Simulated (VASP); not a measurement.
AgBr, 2 atoms in the cell. The structure is cubic, space group Pm-3m (No. 221). The conventional cell has a = 3.604 Å, b = 3.604 Å, c = 3.604 Å, α = 90.00°, β = 90.00°, γ = 90.00°. Around Ag (site symmetry m-3m) lie 8 Br at 3.12 Å. Around Br (site symmetry m-3m) lie 8 Ag at 3.12 Å. Measurements of this composition are mostly on another form, of space group No. 225.

| Property | Result |
| --- | --- |
| Program | VASP 6.6.1 |
| Task | single point |
| Functional | PBE |
| Potentials or basis | VASP PAW PBE potentials, release 64 (Ag_GW, Br_GW) |
| Cutoff | 500 eV |
| k mesh | 4 × 4 × 4 |
| Occupations | gaussian, width 0.02 eV |
| Spin | no spin polarisation |
| Further INCAR settings | ALGO = Normal; EDIFF = 1e-06; NBANDS = 16 |

Potentials or basis: VASP PAW PBE potentials, release 64 (Ag_GW, Br_GW).

Run with:

```bash
$ cat potpaw_PBE.64/Ag_GW/POTCAR potpaw_PBE.64/Br_GW/POTCAR > POTCAR
$ mpirun -np 1 vasp_std > vasp.out
```

Hardware: 1 thread of AMD EPYC 7R43 64-Core Processor (Zen 3), with other jobs on the host.

Problem. How long does it take, and how much memory?

Solution. Run time: 19 s on 1 thread of AMD EPYC 7R43 64-Core Processor (Zen 3), on a shared host, peak memory 0.13 GiB. Counts: scf iterations 13, k points 10.
